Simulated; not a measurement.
Runs of the program on SrPb. It takes space group Cmcm (No. 63, orthorhombic). Conventional cell: a = 5.018 Å, b = 12.230 Å, c = 4.648 Å, α = 90.00°, β = 90.00°, γ = 90.00°. Pb (site symmetry m2m) is surrounded by 2 Pb at 3.01 Å. Around Sr (site symmetry m2m) lie 7 Pb at 3.48 to 3.59 Å and 2 Sr at 3.98 Å.

| task | level | cutoff (eV) | basis error allowed | pressure (GPa) | largest force (eV/Å) |
| --- | --- | --- | --- | --- | --- |
| band structure | LDA | 209 | 0.002 eV/atom | -1.1 | 0.54 |
| band structure | r2SCAN | 209 | 0.002 eV/atom | 1.4 | (a) |
| band structure | PBEsol | 209 | 0.002 eV/atom | 0.3 | 0.61 |
| single point | PBEsol | 226 | 0.001 eV/atom | 0.3 | 0.61 |

Alike in all rows: potentials or basis all-electron LAPW, scalar-relativistic; no spin polarisation; cell as given; k mesh 6 × 6 × 6; smearing fermi-dirac 0.05 eV.

**Question.** Fill in the values left out.

**Answer.** (a) 0.68.

Not every run made on this cell is shown here.

Run times: 4 timed runs behind this (inputs of 4 atoms) took 16 s to 4 min of wall time each, on 2 threads of AMD EPYC 9R45 (Zen 5) or Intel Xeon at 2.5 GHz (Skylake/Cascade Lake). The hosts were shared, so the times are rough. The program was a development build.
